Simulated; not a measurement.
# GaN: single point

Aim: for GaN, 2 runs in a chain (single point).

Method: DFT PBE, scalar-relativistic, plane waves, PAW, and further levels as typed in the inputs.

**Experimental background.**

Reference works give room-temperature lattice constants of a = 3.189 Å and c = 5.185 Å [3] and a density of 6.1 g/cm³ [7]. Electron microscopy and diffraction on an epitaxial film on AlN-buffered sapphire gave spacings of 2.59 Å for (0002) and 2.76 Å for (10-10) [14], which match these constants to the precision quoted. The compiled linear expansion coefficients, probably means over a range above room temperature, are 3.17 × 10⁻⁶ /K along c and 5.59 × 10⁻⁶ /K along a [10]; the latter is high against the usual value of roughly 4 × 10⁻⁶ /K. A compiled Poisson's ratio of 0.378 for <0001>, from X-ray measurements of the relative changes of a and c [11], is unusual: the commonly accepted elastic constants give about 0.2 for uniaxial stress along c, and a strain ratio of about 0.5 for biaxial stress in the basal plane. Compiled Raman frequencies at room temperature are 145 (E2 low), 533 (A1 TO), 560 (E1 TO), 567 (E2 high) and 735 cm⁻¹ (A1 LO) [4]; an LO phonon energy of 91.2 meV [10] corresponds to the last of these. The molar specific heat is listed as 38 J/(mol K) at room temperature [5]. Calorimetry on solution-grown single crystals, n-type through oxygen donors, gave a Debye temperature of 863 ± 3 K from a fit between 300 and 1400 K, taken as independent of temperature and with a linear term for thermal expansion [6]. The compiled static dielectric constant is 9.5 perpendicular and 10.4 parallel to c [1], and the high-frequency constant is 5.35 [9].

The compiled band gap is 3.4 eV at 300 K and 3.5 eV at 0 K, and rises with pressure by 4.2 × 10⁻⁶ eV/bar [2]. Even the 0 K gap is lowered by zero-point motion, so a static-lattice gap should be larger. The A, B and C exciton transitions are listed at 3.4751 ± 0.0005, 3.4815 ± 0.001 and 3.493 ± 0.005 eV [4]. The corresponding exciton energies of 20 and 18.5 meV (A and B, photoreflectance) and 22.4 meV (C, photoluminescence) [4] are evidently binding energies; that of A is below the roughly 25 meV now usually accepted. Cyclotron resonance at 6 K gave an electron polaron mass of 0.22 m0 [4], which exceeds the bare band mass. An acoustic deformation potential of 8.54 eV for conduction electrons was deduced, without screening, from low-temperature mobilities of a two-dimensional electron gas [15]. In photoemission from a thick film on c-plane sapphire, Ga 3d and N 1s lie 17.67 and 394.96 eV below the valence-band maximum [8]. An A-plane film on R-plane sapphire, with the band edge extrapolated linearly to 2.06 ± 0.03 eV and Ga 3d at 19.70 eV [13], gives a Ga 3d separation in close agreement. For an unintentionally doped n-type epilayer on sapphire, a photoluminescence activation energy of 0.51 eV was interpreted as the capture barrier for DX-centre formation, with oxygen proposed as the donor [12]. That assignment is doubtful, since oxygen in GaN is known as a shallow donor at ambient pressure.

Sources

[1] a printed reference work, on semiconductor material properties and physical constants tables
[2] a printed reference work, on semiconductor band gaps and basic material parameters
[3] a printed reference work, on crystal structure and properties of common semiconductors
[4] a printed reference work, on lattice and electronic properties of gallium compounds
[5] a printed reference work, on thermal properties of wide bandgap nitride semiconductors
[6] "Heat capacity of $\alpha$-GaN: Isotope Effects" (2005, arXiv:cond-mat/0503522)
[7] a printed reference work, on crystal structures of III-V compound semiconductors
[8] "Valence band offset of β-Ga2O3/wurtzite GaN heterostructure measured by X-ray photoelectron spectroscopy" (2012, doi:10.1186/1556-276X-7-562)
[9] a printed reference work, on basic parameters of gallium nitride semiconductor
[10] a printed reference work, on material properties of III-nitride semiconductors and SiC
[11] a printed reference work, on physical properties of gallium and aluminum nitride
[12] "Metastability from Photoluminescence of n-type GaN" (2004, arXiv:cond-mat/0411224)
[13] "Band offsets of non-polar A-plane GaN/AlN and AlN/GaN heterostructures measured by X-ray photoemission spectroscopy" (2014, doi:10.1186/1556-276X-9-470)
[14] "Study of Edge and Screw Dislocation Density in GaN/Al2O3 Heterostructure" (2019, doi:10.3390/ma12244205)
[15] a printed reference work, on electron transport and Hall analysis of GaN

The values used for the comparison:

From “Studying electronic properties in GaN without electrical contacts using γ-γ vs e−-γ Perturbed Angular Correlations”, 2019, pmc:6823545, for a bulk crystal of GaN: band gap 3.503 ± 0.005 eV (direct).

The results are compared with them further down.

## Step 1: The structure to begin with

Symmetry: P6_3mc, No. 186, hexagonal system. The conventional cell has a = 3.190 Å, b = 3.190 Å, c = 5.190 Å, α = 90.00°, β = 90.00°, γ = 120.00°. Ga (site symmetry 3m) is surrounded by 4 N at 1.95 to 1.96 Å. N (site symmetry 3m) has 4 Ga at 1.95 to 1.96 Å as nearest neighbours.

Coordinates:

```xyz
32
Lattice="6.3800 0.0000 0.0000 -3.1900 5.5252 0.0000 0.0000 0.0000 10.3800" Properties=species:S:1:pos:R:3 pbc="T T T"
Ga    0.0000    1.8417    0.0000
Ga    1.5950    0.9209    2.5950
N     0.0000    1.8417    1.9566
N     1.5950    0.9209    4.5516
Ga    0.0000    1.8417    5.1900
Ga    1.5950    0.9209    7.7850
N     0.0000    1.8417    7.1466
N     1.5950    0.9209    9.7416
Ga   -1.5950    4.6044    0.0000
Ga    0.0000    3.6835    2.5950
N    -1.5950    4.6044    1.9566
N     0.0000    3.6835    4.5516
Ga   -1.5950    4.6044    5.1900
Ga    0.0000    3.6835    7.7850
N    -1.5950    4.6044    7.1466
N     0.0000    3.6835    9.7416
Ga    3.1900    1.8417    0.0000
Ga    4.7850    0.9209    2.5950
N     3.1900    1.8417    1.9566
N     4.7850    0.9209    4.5516
Ga    3.1900    1.8417    5.1900
Ga    4.7850    0.9209    7.7850
N     3.1900    1.8417    7.1466
N     4.7850    0.9209    9.7416
Ga    1.5950    4.6044    0.0000
Ga    3.1900    3.6835    2.5950
N     1.5950    4.6044    1.9566
N     3.1900    3.6835    4.5516
Ga    1.5950    4.6044    5.1900
Ga    3.1900    3.6835    7.7850
N     1.5950    4.6044    7.1466
N     3.1900    3.6835    9.7416
```

## Step 2: Single point: GaN, no spin

input.yaml reads:

```yaml
crystal:
  lattice:
    - [6.38, 0.0, 0.0]
    - [-3.19, 5.5252420761, 0.0]
    - [0.0, 0.0, 10.38]
  atoms:
    - { symbol: Ga, position: [0.1666666667, 0.3333333333, 0.0] }
    - { symbol: Ga, position: [0.3333333333, 0.1666666667, 0.25] }
    - { symbol: "N", position: [0.1666666667, 0.3333333333, 0.1885] }
    - { symbol: "N", position: [0.3333333333, 0.1666666667, 0.4385] }
    - { symbol: Ga, position: [0.1666666667, 0.3333333333, 0.5] }
    - { symbol: Ga, position: [0.3333333333, 0.1666666667, 0.75] }
    - { symbol: "N", position: [0.1666666667, 0.3333333333, 0.6885] }
    - { symbol: "N", position: [0.3333333333, 0.1666666667, 0.9385] }
    - { symbol: Ga, position: [0.1666666667, 0.8333333333, 0.0] }
    - { symbol: Ga, position: [0.3333333333, 0.6666666667, 0.25] }
    - { symbol: "N", position: [0.1666666667, 0.8333333333, 0.1885] }
    - { symbol: "N", position: [0.3333333333, 0.6666666667, 0.4385] }
    - { symbol: Ga, position: [0.1666666667, 0.8333333333, 0.5] }
    - { symbol: Ga, position: [0.3333333333, 0.6666666667, 0.75] }
    - { symbol: "N", position: [0.1666666667, 0.8333333333, 0.6885] }
    - { symbol: "N", position: [0.3333333333, 0.6666666667, 0.9385] }
    - { symbol: Ga, position: [0.6666666667, 0.3333333333, 0.0] }
    - { symbol: Ga, position: [0.8333333333, 0.1666666667, 0.25] }
    - { symbol: "N", position: [0.6666666667, 0.3333333333, 0.1885] }
    - { symbol: "N", position: [0.8333333333, 0.1666666667, 0.4385] }
    - { symbol: Ga, position: [0.6666666667, 0.3333333333, 0.5] }
    - { symbol: Ga, position: [0.8333333333, 0.1666666667, 0.75] }
    - { symbol: "N", position: [0.6666666667, 0.3333333333, 0.6885] }
    - { symbol: "N", position: [0.8333333333, 0.1666666667, 0.9385] }
    - { symbol: Ga, position: [0.6666666667, 0.8333333333, 0.0] }
    - { symbol: Ga, position: [0.8333333333, 0.6666666667, 0.25] }
    - { symbol: "N", position: [0.6666666667, 0.8333333333, 0.1885] }
    - { symbol: "N", position: [0.8333333333, 0.6666666667, 0.4385] }
    - { symbol: Ga, position: [0.6666666667, 0.8333333333, 0.5] }
    - { symbol: Ga, position: [0.8333333333, 0.6666666667, 0.75] }
    - { symbol: "N", position: [0.6666666667, 0.8333333333, 0.6885] }
    - { symbol: "N", position: [0.8333333333, 0.6666666667, 0.9385] }
scf:
  occupations: { method: fixed }
  n_extra_bands: 4
output:
  eigenvalues: true
  core_levels: { shells: { Ga: ["2p", "3d"] }, eps_inf: 5.4 }
  write_density: true
  write_potential: true
  elf: true
  volumetric_format: npy
kpoints:
  mp_grid: { grid: [3, 3, 2] }
hamiltonian:
  xc: pbe
```

Launch:

```bash
$ dft run input.yaml --threads 8 --pin off --max-ram 22528MiB --backend cpu --events-out ev --progress --plain --runs-dir out
```

Output (excerpt; [...] marks lines left out):

```text
Warning: RAYON_NUM_THREADS=8 ignored (pool sized by the plan → 8); use --threads N
scf.n_extra_bands = 4 over 144 filled bands (N_el = 288.0): the run solves 148 bands
[...]
Pseudopotentials: kind: paw
Pseudopotential: Ga, paw, valence charge 13, recommended cutoff 420 eV (normal), Ga.paw
Pseudopotential: N, paw, valence charge 5, recommended cutoff 420 eV (normal), N.paw
Functional definition: PBE
[...]
Crystal: 32 atoms, lattice volume = 365.906 Å³
Basis set: ecut = 420 eV, 7199 PW (Γ)
Bands: 148, of which v1, the nominal top of the filled ones, is band 144 counted from 1 (143 counted from 0)
Symmetry: 96 space group operations
Space group: P63mc (ITA 186), of the structure as read, at distance tolerance 7.2e-5 Å
k-points: 6 of 18
[...]
SCF iter   1: F=—  HF=-66686.498717 eV  |F-HF|=—  |Δ(HF+E_count)|=         —  Δρ=7.58e-4  dr2=9.64e-4  ethr=1.77e-3  ⟨swp⟩=4.7  Hψ=3042  notcnv=0  defer=4
[...]
SCF iter   6: F=-66686.502926 eV  HF=-66686.502926 eV  |F-HF|=2.79e-8  |Δ(HF+E_count)|=   1.32e-6  Δρ=3.02e-6  dr2=3.25e-8  ethr=3.47e-11  ⟨swp⟩=3.8  Hψ=3216  notcnv=0
[...]
── core hole 1/2: 2p of Ga 0 ──
── 2p of Ga 0: 1110.369 eV over the cell without the hole, in 11 iterations ──
── core hole 2/2: 3d of Ga 0 ──
── 3d of Ga 0: 8.185 eV over the cell without the hole, in 12 iterations ──
SCF converged after 6 iterations
Free energy (F): -66686.502926 eV
[...]
E sigma→0 (E₀):  -66686.502926 eV
Fermi energy:    9.678747 eV
[...]
--- Band table (eV; the first three rows and the last of 6) ---
[...]
--- Core levels from the valence top (the input states a gap; a hole's nearest image at 6.4 Å) ---
  the holes have spin, beside a run without
  atom         alike  shell      binding/eV   shift/eV difference/eV images/eV   SCF
  Ga 0            16     2p        1120.575     +0.000      1110.369    +0.469    11
  Ga 0            16     3d          18.408     +0.000         8.185    +0.469    12
  the dataset of Ga with a 2p hole: scattering error 0.006 eV; free atom: scalar-relativistic, large and small components
  the two lines of Ga's 2p: 2p1/2 +18.051 eV and 2p3/2 -9.026 eV off its levels, 1 : 2 in strength
  the dataset of Ga with a 3d hole: scattering error 0.007 eV; free atom: scalar-relativistic, large and small components
  the two lines of Ga's 3d: 3d3/2 +0.259 eV and 3d5/2 -0.173 eV off its levels, 2 : 3 in strength
  the highest filled level without a hole stands at 9.6787 eV, at the point (0.0000, 0.0000, 0.0000)
  Ga 0 2p: the alignment adds +0.0574 eV (standard deviation 0.0538 over 27 far atoms)
  Ga 0 3d: the alignment adds +0.0751 eV (standard deviation 0.0528 over 27 far atoms)
  a level is its difference with the images' term at an eps_inf of 5.4, the alignment and the highest filled level
```

Wall time 25 s (8 threads of Intel Xeon 6975P-C (Granite Rapids), shared host); peak memory 2.6 GiB.

## Step 3: Single point: r2SCAN

Edit input.yaml of step 2 so:

```diff
@@ -44,6 +44,2 @@
   core_levels: { shells: { Ga: ["2p", "3d"] }, eps_inf: 5.4 }
-  write_density: true
-  write_potential: true
-  elf: true
-  volumetric_format: npy
 kpoints:
@@ -51,2 +47,2 @@
 hamiltonian:
-  xc: pbe
+  xc: r2scan
```

Launch:

```bash
$ dft run input.yaml --threads 8 --pin off --max-ram 22528MiB --backend cpu --events-out ev --progress --plain --runs-dir out
```

Output (excerpt; [...] marks lines left out):

```text
Warning: RAYON_NUM_THREADS=8 ignored (pool sized by the plan → 8); use --threads N
scf.n_extra_bands = 4 over 144 filled bands (N_el = 288.0): the run solves 148 bands
[...]
[... 1 set-up line as earlier in the session ...]
Pseudopotential: Ga, paw, valence charge 13, recommended cutoff 500 eV (meta_gga), Ga.paw
Pseudopotential: N, paw, valence charge 5, recommended cutoff 500 eV (meta_gga), N.paw
Functional definition: r2SCAN
[...]
Crystal: 32 atoms, lattice volume = 365.906 Å³
Basis set: ecut = 500 eV, 9319 PW (Γ), exchange–correlation on 192×192×320 points (64 copies of the dense FFT grid, shifted against one another)
Bands: 148, of which v1, the nominal top of the filled ones, is band 144 counted from 1 (143 counted from 0)
[... 2 set-up lines as earlier in the session ...]
k-points: 6 of 18
[...]
  Ga 0            16     2p        1127.467     +0.000      1117.530    +0.469    14
  Ga 0            16     3d          18.795     +0.000         8.841    +0.469    14
  the dataset of Ga with a 2p hole: scattering error 0.006 eV; free atom: scalar-relativistic, large and small components
  the two lines of Ga's 2p: 2p1/2 +18.051 eV and 2p3/2 -9.026 eV off its levels, 1 : 2 in strength
  the dataset of Ga with a 3d hole: scattering error 0.007 eV; free atom: scalar-relativistic, large and small components
  the two lines of Ga's 3d: 3d3/2 +0.259 eV and 3d5/2 -0.173 eV off its levels, 2 : 3 in strength
  Ga 0 2p: stability_check_not_made
  Ga 0 3d: stability_check_not_made
  the highest filled level without a hole stands at 9.4018 eV, at the point (0.0000, 0.0000, 0.0000)
  Ga 0 2p: the alignment adds +0.0651 eV (standard deviation 0.0558 over 27 far atoms)
  Ga 0 3d: the alignment adds +0.0831 eV (standard deviation 0.0549 over 27 far atoms)
  a level is its difference with the images' term at an eps_inf of 5.4, the alignment and the highest filled level
```

Wall time 57 s (8 threads of Intel Xeon 6975P-C (Granite Rapids), shared host); peak memory 3.8 GiB.

## Step 4: The runs side by side

```
step   level  volume (Å³/atom)  pressure (GPa)  energy (eV)  gap on the mesh (eV)  time
   2     PBE             11.43             n/a   -66686.503                  1.90  25 s
   3  r2SCAN             11.43             n/a   -66822.158                  2.32  57 s
```

Totals of different systems or levels have different zeros; only balanced differences at one level mean anything.

**Reading.** Measured gap of GaN: 3.503 eV (direct; quoted in “Studying electronic properties in GaN without electrical contacts using γ-γ vs e−-γ Perturbed Angular Correlations”, 2019, pmc:6823545). This calculation gives 2.32 eV (-1.19 eV). It is a Kohn-Sham gap, without temperature or zero-point motion. Semilocal functionals usually fall short of measured gaps.
